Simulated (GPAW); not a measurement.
ScAl3:

```
Sc Al
1.0
     4.08781    0.00000    0.00000
     0.00000    4.08781    0.00000
     0.00000    0.00000    4.08781
Sc Al
1 3
Direct
  0.00000 0.00000 0.00000
  0.50000 0.50000 0.00000
  0.00000 0.50000 0.50000
  0.50000 0.00000 0.50000
```

The cell is a database's computed one.

- Program: GPAW 26.7.0
- Task: relaxation of cell and atoms
- Functional: PBEsol
- Dispersion: D3(BJ)
- Potentials or basis: PAW data sets generated in the run's folder for this functional
- Cutoff: 600 eV
- Basis: pw
- k mesh: 7 × 7 × 7
- Occupations: fermi-dirac, width 0.05 eV
- Spin: no spin polarisation

At the start: pressure -4.5 GPa; volume 17.08 Å³/atom.

Task: How do energy, volume and symmetry change on relaxing?

Result: Over 4 steps the energy falls by 11.9 meV/atom and the volume is 16.26 Å³/atom (-4.8 %); space group Pm-3m (No. 221, to 0.05 Å).

Step by step:
```tsv
step	energy change (eV)	largest force (eV/Å)	pressure (GPa)	volume (Å³)
1	0.0000	0.0000	-4.48	68.31
2	-0.0093	0.0000	-4.05	67.96
3	-0.0476	0.0000	0.24	64.88
4	-0.0477	0.0000	-0.01	65.04
```

Final structure:
```cif
data_structure
_symmetry_space_group_name_H-M 'P 1'
_symmetry_Int_Tables_number 1
_cell_length_a 4.0215
_cell_length_b 4.0215
_cell_length_c 4.0215
_cell_angle_alpha 90.000
_cell_angle_beta 90.000
_cell_angle_gamma 90.000
_cell_volume 65.04
loop_
_atom_site_label
_atom_site_type_symbol
_atom_site_fract_x
_atom_site_fract_y
_atom_site_fract_z
_atom_site_occupancy
Sc1 Sc 0.00000 0.00000 0.00000 1
Al1 Al 0.50000 0.50000 0.00000 1
Al2 Al 0.00000 0.50000 0.50000 1
Al3 Al 0.50000 0.00000 0.50000 1
```

Caveat: the real-space grid changes only in steps as the cell moves; pairwise dispersion overbinds metals, which lowers pressure and volume.

The PBEsol+D3(BJ) cell relaxation behind this (4 atoms in its input) took 75 s of wall time on one thread of Arm Neoverse V1. The host was shared, so the time is rough.
